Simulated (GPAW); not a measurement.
Write an ASE script for GPAW 26.7.0 that does the following.

```yaml
Task: equation of state
Functional: r2SCAN
Potentials_or_basis: GPAW PAW data sets (gpaw-data 1.2.1)
Cutoff: 600 eV
Basis: pw
k_mesh: 8 × 8 × 5
Occupations: fermi-dirac, width 0.05 eV
Spin: no spin polarisation
Maxiter: 150
Eos_scales: "[0.94, 0.96, 0.98, 1.0, 1.02, 1.04, 1.06]"
```

TiAu:

```
Au Ti
1.0
     2.98648    0.00000    0.00000
    -1.49324    2.58636    0.00000
     0.00000    0.00000    4.55402
Au Ti
1 1
Direct
  0.33333 0.66667 0.50000
  0.00000 0.00000 0.00000
```

Measurements of this composition are mostly on another form, of space group No. 51.

These files were run (other wordings do the same):

run.py

```python
from ase import Atoms
from ase.eos import EquationOfState
from ase.io import Trajectory
from ase.units import GPa
from gpaw import GPAW, PW

atoms = Atoms(['Au', 'Ti'],
              cell=[[2.9864759274, 0.0, 0.0],
                    [-1.4932379637, 2.5863640209, 0.0],
                    [0.0, 0.0, 4.554018]],
              scaled_positions=[[0.3333333333, 0.6666666667, 0.5],
                                [0.0, 0.0, 0.0]],
              pbc=True)

traj = Trajectory('eos.traj', 'w')
volumes, energies = [], []
for x in [0.94, 0.96, 0.98, 1.0, 1.02, 1.04, 1.06]:
    a = atoms.copy()
    a.set_cell(atoms.cell * x**(1 / 3), scale_atoms=True)
    calc = GPAW(mode=PW(600),
                xc='MGGA_X_R2SCAN+MGGA_C_R2SCAN',
                kpts={'size': (8, 8, 5), 'gamma': True},
                occupations={'name': 'fermi-dirac', 'width': 0.05},
                nbands=24,
                convergence={'density': 1e-05, 'energy': 1e-05},
                maxiter=150,
                txt=f'eos-{x:.2f}.txt')
    a.calc = calc
    energies.append(a.get_potential_energy(force_consistent=True))
    volumes.append(a.get_volume())
    p = -a.get_stress()[:3].mean() / GPa
    calc.write(f'eos-{x:.2f}.gpw')
    traj.write(a)
    print(f'{x:.2f} {volumes[-1]:10.4f} A^3 {energies[-1]:14.6f} eV {p:9.3f} GPa', flush=True)

v0, e0, B = EquationOfState(volumes, energies, eos='birchmurnaghan').fit()
print(f'V0 = {v0:.4f} A^3, E0 = {e0:.6f} eV, B0 = {B / GPa:.2f} GPa')
```

Potentials or basis: GPAW PAW data sets (gpaw-data 1.2.1), pw.

Command:

```bash
$ OMP_NUM_THREADS=1 python run.py
```

Results of the run:

```yaml
Equilibrium_volume: "17.29 Å³/atom (rough: see the caveat)"
Bulk_modulus_at_fixed_shape_and_positions: 139 GPa (rough)
```

Caveat: with these Cu and Au data sets, volumes or pressures lay over 1.5 % or 2 GPa off other programs in two to four cells of ten; the cell was scaled at fixed shape and fractional positions, which overstates the stiffness of a crystal with free parameters, most of all of layers and chains; the PAW data sets were made with another functional, which shifts forces and pressure a little.

It took 6.8 min on 1 thread of Arm Neoverse V2, on a shared host, peak memory 1.1 GiB.
